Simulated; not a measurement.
**V2Pb3O8: Field gradients at the nuclei**

The cell is a computed structure from the Materials Project (it need not be an observed phase), taken as it stands.

Space group R-3m:H (No. 166); a = 5.8132, c = 20.2759 Å, γ = 120.00°.

| site | Wyckoff | site symmetry | x | y | z |
| --- | --- | --- | --- | --- | --- |
| V | 6c | 3m | 0.0000 | 0.0000 | 0.5955 |
| Pb3 | 6c | 3m | 0.0000 | 0.0000 | 0.7991 |
| Pb5 | 3a | -3m | 0.0000 | 0.0000 | 0.0000 |
| O6 | 6c | 3m | 0.0000 | 0.0000 | 0.6804 |
| O8 | 18h | .m | 0.1647 | 0.8353 | 0.5672 |

One atom of each set is listed; the run and its k-mesh use a cell of 13 atoms with edges of 7.55, 7.55, 7.55 Å.

Level of theory: DFT, PBE, plane waves and PAW, scalar-relativistic, 420 eV cutoff, Γ-centred 4×4×4 k-points, Fermi–Dirac smearing 0.02 eV.

V_zz is the principal component of the electric field gradient with the largest magnitude, η = (V_xx − V_yy)/V_zz and C_Q = eQV_zz/h.

⁵¹V: I = 7/2, Q = -52.00 mb; 17O: I = 5/2, Q = -25.58 mb. Quadrupole moments are those of Pyykkö's year-2017 table.

Question: What field gradients does the calculation give at each kind of site?

Answer: 

| site | atoms | first shell | V_zz (10²¹ V/m²) | η | C_Q (MHz) |
| --- | --- | --- | --- | --- | --- |
| V | 2 | 4 O at 1.72–1.75 Å | -0.28 | 0.00 | 0.348 |
| Pb3 | 2 | 10 O at 2.41–2.98 Å | -22.8 | 0.00 | – |
| Pb5 | 1 | 6 O at 2.64 Å | -25.1 | 0.00 | – |
| O6 | 2 | 1 V at 1.72 Å; also 1 Pb at 2.41 Å | 2.89 | 0.00 | -1.79 |
| O8 | 6 | 1 V at 1.75 Å; also 4 Pb at 2.64–2.98 Å | -1.48 | 0.65 | 0.917 |

An axis of threefold or higher order runs through V, Pb3, Pb5 and O6, so V_zz lies along it and η is zero.

Pb has no stable isotope with a ground-state quadrupole moment in the table, so no C_Q is given.

The largest force is 0.9 eV/Å, so the atoms aren't at the calculated equilibrium and relaxing them would move these values. Spin–orbit coupling is left out, which by the program's warning shifts gradients at and beside Pb by some per cent, and by up to a factor of two.

Run time: the run behind this (13 atoms in its input) took 14 s (wall time) on one thread of Arm Neoverse V2. Command: `dft run input.yaml --threads 1 --pin off --max-ram 2560MiB --backend cpu --events-out ev --progress --plain --runs-dir out`. The host was shared with other jobs. The program was a development build.
